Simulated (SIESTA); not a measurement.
# Si under changes of volume

One of the cells (14.668 Å³/atom); the others are scaled copies at fixed shape and fractional positions:

```
Si
1.0
     2.62054    0.00000    0.00000
    -1.31027    2.26946    0.00000
     0.00000    0.00000    2.46635
Si
1
Direct
  0.00000 0.00000 0.00000
```

This isn't the form of Si at room conditions, which is diamond.

```yaml
Program: SIESTA 5.4.2
Functional: LDA
Potentials_or_basis: PseudoDojo 0.4 standard (LDA files)
Basis: DZP (energy shift 0.003 Ry)
Grid_cutoff: 500 Ry
Energy_shift: 0.003 Ry
k_mesh: 12 × 12 × 11
Occupations: fermi-dirac, width 0.05 eV
Spin: no spin polarisation
```

```csv
volume (Å³/atom),energy over the lowest point (meV/atom),pressure (GPa)
13.788,?,?
14.081,6.85,4.5
14.375,1.17,1.8
14.668,0.00,-0.5
14.961,2.86,-2.6
15.255,9.31,-4.4
15.548,18.93,-6.0
```

Question: What does the run at 13.788 Å³/atom give?

Answer: Energy over the lowest point 17.64 meV/atom; pressure 7.4 GPa.

Worked out: A Birch-Murnaghan fit of order 3 (a polynomial in V^(-2/3)) to the other rows has its minimum at 14.60 Å³/atom with B0 = V·E''(V) = 112 GPa and B' = 4.7 at fixed shape and positions, which overstates the stiffness. It gives 17.58 meV/atom at 13.788 Å³/atom, against the run's 17.64, and -dE/dV = 7.4 GPa, against 7.4.

Energies are extrapolated to zero smearing.

Caveats: the basis of atomic orbitals isn't converged, which shifts pressures, moduli and gaps.

Timing: 7 timed runs behind this (LDA single point) took 17 to 22 s of wall time each (median 20 s), on one thread of Arm Neoverse V2. Launch command of the longest: `siesta < Si.fdf > Si.out 2>&1`. The hosts were shared with other jobs, which can slow a run.
